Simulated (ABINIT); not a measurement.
The system is CuO (Tenorite).

```xyz
4
Lattice="2.3418 -1.7113 0.0000 2.3418 1.7113 0.0000 -0.8500 0.0000 5.0579" Properties=species:S:1:pos:R:3 pbc="T T T"
Cu    0.7459   -0.8557    2.5289
Cu    1.1709    0.8557    0.0000
O     1.7043    0.2793    3.7934
O     2.1293   -0.2793    1.2645
```

Base run:

```yaml
Program: ABINIT 10.8.3 (patched build)
Functional: PBE
Potentials_or_basis: PseudoDojo NC SR PBE v0.4.1 standard
Cutoff: 1252 eV
k_mesh: 8 × 8 × 4
Occupations: fermi-dirac, width 0.05 eV
Spin: no spin polarisation
```

Its results: band gap on the k mesh none (metal or under the smearing width); pressure 5.5 GPa; largest force 0.288 eV/Å.

After a change of settings the same cell gave: band gap on the k mesh none (metal or under the smearing width); pressure -9.7 GPa; largest force 0.494 eV/Å. Which change was it?
A. potentials or basis from PseudoDojo NC SR PBE v0.4.1 standard to SG15 NC PBE v1.2; cutoff from 1252 eV to 1088 eV
B. functional from PBE to PBEsol; potentials or basis from PseudoDojo NC SR PBE v0.4.1 standard to PseudoDojo NC SR PBEsol v0.4.1 standard; cutoff from 1252 eV to 1143 eV
C. functional from PBE to LDA; potentials or basis from PseudoDojo NC SR PBE v0.4.1 standard to PseudoDojo NC SR LDA v0.4.1 standard

C.

Caveats: the run has no spin polarisation; semilocal functionals often make such compounds metallic where correlation or magnetic order opens a gap, which also shifts bond lengths.

Wall times with 4 atoms in the input: PBEsol single point, 75 s on 4 MPI ranks; PBE single point (2 runs), 61 s to 1.7 min each on 4 MPI ranks; LDA single point, 5.7 min on one thread. They ran on various Arm Neoverse and Intel Xeon processors. Launch command of the longest: `abinit run.abi > log 2>&1`. This isn't a like-for-like benchmark. The hosts were shared with other jobs, which can slow a run.
